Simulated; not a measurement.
Start of a relaxation, (101) slab as cut from the bulk (HfS, P-6m2 (No. 187), (1 0 1) face):

```
CELL_PARAMETERS angstrom
3.39856 0.00000 0.00000
-1.69928 4.53578 0.00000
0.00000 0.00000 24.33104
ATOMIC_POSITIONS crystal
Hf 0.71053 0.42106 0.30825
S 0.99562 0.99124 0.32359
Hf 0.42106 0.84213 0.40029
S 0.70615 0.41230 0.41563
Hf 0.13159 0.26319 0.49233
S 0.41668 0.83337 0.50767
Hf 0.84213 0.68425 0.58437
S 0.12721 0.25443 0.59971
Hf 0.55266 0.10531 0.67641
S 0.83775 0.67549 0.69175
```

All numbers below come from an electronic-structure code, DFT PBE, scalar-relativistic, plane waves, PAW. Settings: cutoff 420 eV, Γ-centred mesh 11×8×1 on the computed 10-atom cell, Gaussian smearing of 0.10 eV; no spin polarisation. The cell repeats along c with a dipole correction in the vacuum.

All atoms are free. The cell is fixed. Force threshold 0.02 eV/Å.

```csv
step,E − E_final (eV),largest force (eV/Å)
1,0.220,0.902
2,0.073,0.783
3,0.006,0.145
4,0.002,0.081
5,0.000,0.022
6,0.000,0.009
```

Q: What is the final structure?

A:
```yaml
crystal:
  lattice:
    - [3.39856, 0.00000, 0.00000]
    - [-1.69928, 4.53578, 0.00000]
    - [0.00000, 0.00000, 24.33104]
  atoms:
    - { symbol: Hf, position: [0.72009, 0.44029, 0.31437] }
    - { symbol: S, position: [0.00173, 0.00349, 0.31779] }
    - { symbol: Hf, position: [0.42248, 0.84498, 0.39841] }
    - { symbol: S, position: [0.70609, 0.41216, 0.41704] }
    - { symbol: Hf, position: [0.13128, 0.26258, 0.49270] }
    - { symbol: S, position: [0.41572, 0.83147, 0.50759] }
    - { symbol: Hf, position: [0.84165, 0.68323, 0.58594] }
    - { symbol: S, position: [0.12404, 0.24799, 0.59966] }
    - { symbol: Hf, position: [0.54109, 0.08216, 0.67241] }
    - { symbol: S, position: [0.83722, 0.67441, 0.69410] }
```

Spin–orbit coupling is left out, which can shift energies with elements as heavy as these.

Cost: 1 run of about 30 core-minutes, on Intel Xeon Processor @ 2.70GHz (shared hosts).